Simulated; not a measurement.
**Cu: an elastic constant from a strain scan**

Method: DFT PBE, scalar-relativistic, plane waves, PAW. The runs took a 420 eV cutoff, a Γ-centred 28×28×28 mesh and Gaussian smearing (0.15 eV). No spin polarisation. Energies are free energies at this smearing, counted from the undisturbed cell; pressure is positive in compression.

The starting cell (relaxed at this level):

```
Cu
1.0
     0.00000    1.81487    1.81487
     1.81487    0.00000    1.81487
     1.81487    1.81487    0.00000
Cu
1
Direct
  0.00000 0.00000 0.00000
```

The cell is strained by ε times the Voigt pattern (0, 1, 0, 0, 0, 0) (xx, yy, zz, yz, xz, xy; engineering shear) with fractional coordinates fixed. The cell holds 1 atom in V0 = 11.96 Å³. The stress column is τ = (1/V0) dE/dε, got from the stress tensor σ (compression positive) at each point as −det(1 + εP) σ : P(1 + εP)⁻¹, with P the pattern as a tensor.

```
      ε  ΔE (meV/atom)  τ (GPa)
-0.0200          2.749   -3.759
-0.0150          1.528   -2.785
-0.0100          0.666   -1.829
 0.0000          0.000    0.026
 0.0050          0.176    0.921
 0.0100          0.682    1.793
 0.0150          1.510    2.641
 0.0200              ?        ?
```

Problem. Which combination of elastic constants does this scan measure, and how large is it?

Solution. For small ε, τ = τ0 + Kε with K = pᵀCp, which for this pattern is C11 in the cubic axes. The parabola through τ at ε = -0.0100, 0 and 0.0050 has slope K = 181 GPa at zero. The energies per cell, E = NΔE, of the same two points give K = 2[E(ε₊)/ε₊ − E(ε₋)/ε₋]/[(ε₊ − ε₋)V0] = 182 GPa, in agreement.

Problem. Predict the withheld row at ε = 0.0200 from the harmonic law, and compare.

Solution. ΔE = V0(τ0 ε + Kε²/2)/N = 2.744 meV/atom and τ = 3.65 GPa. The calculation gives 2.649 meV/atom and 3.47 GPa, a miss of 3.4 % of the harmonic energy, so the harmonic law still holds here.

In a metal these slopes depend on the k mesh and the smearing.

Cost: 8 runs of about 5.4 core-minutes in all, on Intel Xeon Processor @ 2.50GHz (Skylake/Cascade Lake) (shared hosts).